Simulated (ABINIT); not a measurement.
**TaC: equation of state with SOGGA**

TaC:

```
Ta C
1.0
     0.00000    2.22300    2.22300
     2.22300    0.00000    2.22300
     2.22300    2.22300    0.00000
Ta C
1 1
Direct
  0.00000 0.00000 0.00000
  0.50000 0.50000 0.50000
```

* Program: ABINIT 10.8.3 (patched build)
* Task: equation of state
* Functional: SOGGA
* Potentials or basis: JTH PAW PBE v2.0
* Cutoff: 517 eV
* k mesh: 10 × 10 × 10
* Occupations: fermi-dirac, width 0.05 eV
* Spin: no spin polarisation

| Property | Result |
| --- | --- |
| Equilibrium volume | 10.89 Å³/atom |
| Bulk modulus | 351 GPa |
| Pressure derivative of the bulk modulus | 4.3 |

Energy against volume, from the lowest point:
```tsv
volume (Å³/atom)	energy (meV/atom)
10.326	34.13
10.546	11.71
10.766	0.68
10.985	0.00
11.205	8.64
11.425	25.64
11.645	50.01
```

Run time: 84 s on 1 thread of Arm Neoverse V2, on a shared host, peak memory 0.14 GiB.

Caveat: pressures at fixed basis lie under the slope of the energies; the PAW data sets were made with another functional, which shifts forces and pressure a little. Spin-orbit coupling is left out, which matters for the levels of Ta.
